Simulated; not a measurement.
Compressing AgO: a fit and a missing row

AgO, F-43m, a = 5.046 Å. The structure is a COD entry; whether it is the stable form wasn't checked. The program: PBE, PAW, 420 eV, Γ-centred 14×14×14 mesh on 2 atoms, Gaussian smearing 0.10 eV; no spin polarisation. Symmetry fixes shape and atoms, so the cell is only scaled; pressure is positive in compression.

| V (Å³/atom) | P (GPa) |
| --- | --- |
| 14.132 | 15.89 |
| 14.614 | 10.78 |
| 15.095 | 6.53 |
| 15.577 | ? |
| 16.059 | 0.03 |
| 16.541 | -2.42 |
| 17.022 | -4.46 |
| 17.665 | -6.64 |

**Question.** Take V0 = 16.059 Å³/atom, count pressures from its P0 = 0.03 GPa, fit the third-order Birch–Murnaghan form to the other rows, and predict the missing pressure.

**Answer.** With the Eulerian strain f = ½[(V0/V)^(2/3) − 1] and y = (P − P0)/[3f(1 + 2f)^(5/2)], the form is the line y = B0 + 1.5 B0 (B0′ − 4) f. Rows (f, y): 0.04448, 96.0; 0.03244, 94.4; 0.02107, 92.7; -0.00976, 87.9; -0.01904, 86.6; -0.03078, 84.7. Means f = 0.006402, y = 90.383; Σ(Δf)² = 0.004634, ΣΔfΔy = 0.7001; the slope is their ratio. y = 89.42 + 151.1 f GPa, so B0 = 89.4 GPa and B0′ = 4 + 2 × (151.1)/(3 × 89.42) = 5.13. At V = 15.577, f = 0.01026, y = 90.97 and P = 2.98 GPa. The run gave 2.99 GPa, so the fit is 0.01 GPa too low, within twice the rms miss on the fitted rows (0.009 GPa).

Spin polarisation was left out, and a magnetic state may lie lower.

Wall time of the runs with 2 atoms in the input, where recorded: PBE single point (7 runs), 4.1 to 5.7 s each on one thread (processor not recorded); PBE cell relaxation, 8.4 s on 2 threads of Arm Neoverse V1. The times give a sense of scale, and aren't a controlled comparison. Some hosts were shared, and the program was a development build.
